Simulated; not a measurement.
Method: DFT PBE, scalar-relativistic, plane waves, PAW. Cutoff 420 eV, Γ-centred meshes of about 0.25 Å⁻¹ or finer for metals and 0.3 Å⁻¹ for insulators (2π included), Gaussian smearing. Collinear spin where magnetic atoms keep a moment. Cell and atoms relax within the symmetry of the start, first on a coarse mesh.

One candidate of a structure search for GdN was built on the sites of a database cell of TaN (P6_3mc), with a guessed size and parallel starting moments:

```cif
data_structure
_symmetry_space_group_name_H-M 'P6_3mc'
_symmetry_Int_Tables_number 186
_cell_length_a 3.5206
_cell_length_b 3.5206
_cell_length_c 5.7023
_cell_angle_alpha 90.000
_cell_angle_beta 90.000
_cell_angle_gamma 120.000
_cell_volume 61.21
loop_
_atom_site_label
_atom_site_type_symbol
_atom_site_symmetry_multiplicity
_atom_site_Wyckoff_symbol
_atom_site_fract_x
_atom_site_fract_y
_atom_site_fract_z
_atom_site_occupancy
Gd1 Gd 2 b 0.33333 0.66667 0.38500 1
N1 N 2 b 0.33333 0.66667 0.00000 1
```

Task: What does it relax into?

Result: It goes from P6_3mc at 15.3 Å³/atom to P6_3mc at 18.1 Å³/atom, with ferromagnetic moments up to 6.8 μB. Conventional cell: a = 4.064 Å, c = 5.065 Å. Around Gd lie 4 N at 2.35–2.40 Å and 1 N at 2.66 Å; N is surrounded by 4 Gd at 2.35–2.40 Å and 1 Gd at 2.66 Å.

Space group P6_3mc (No. 186). a = 4.064 Å, b = 4.064 Å, c = 5.065 Å, α = 90.00°, β = 90.00°, γ = 120.00°
```json
{"atom": "Gd", "site": "2b", "symmetry": "3m.", "x": "0.3333", "y": "0.6667", "z": "0.4298"}
{"atom": "N", "site": "2b", "symmetry": "3m.", "x": "0.3333", "y": "0.6667", "z": "0.9552"}
```

Task: Compare it with the best structure found for GdN at this level.

Result: It lies 75 meV/atom above the lowest cell, into which a cell as deposited in COD also relaxes. That cell is of the rock salt type. Space group Fm-3m (No. 225), cubic, a = 4.984 Å. Around Gd lie 6 N at 2.49 Å; N is surrounded by 6 Gd at 2.49 Å. Counting N atoms around Gd (those within 1.25 times the shortest such distance or 1.15 times the sum of covalent radii; a plus sign parts nearer from farther groups), the guess's end has Gd 4+1 and the lowest cell has Gd 6. The lowest cell has 15.5 Å³/atom and no gap on its mesh, against a gap of 0.63 eV for the guess's end.

Kohn–Sham gaps at this level usually fall short of measured ones. The 4f shell of Gd is treated without a Hubbard U, which places its levels poorly. Another magnetic order may lie lower. The guess's end is held by its symmetry and can be a saddle point. Forms with larger cells weren't tried and may lie lower. Some structure types and database cells were kept out of the candidates from the start, so a known form may be missing.

Time and hardware: 4 of the runs behind this (PBE cell relaxation; inputs of 2 to 4 atoms) needed 50 s to 6.6 min of wall time each, on one thread of Intel Xeon Platinum 8259CL (Skylake/Cascade Lake). Launch command: `dft run input.yaml --threads 1 --pin off --max-ram 2560MiB --backend cpu --events-out ev --progress --plain --runs-dir out`. The hosts were shared with other jobs. The program was a development build.
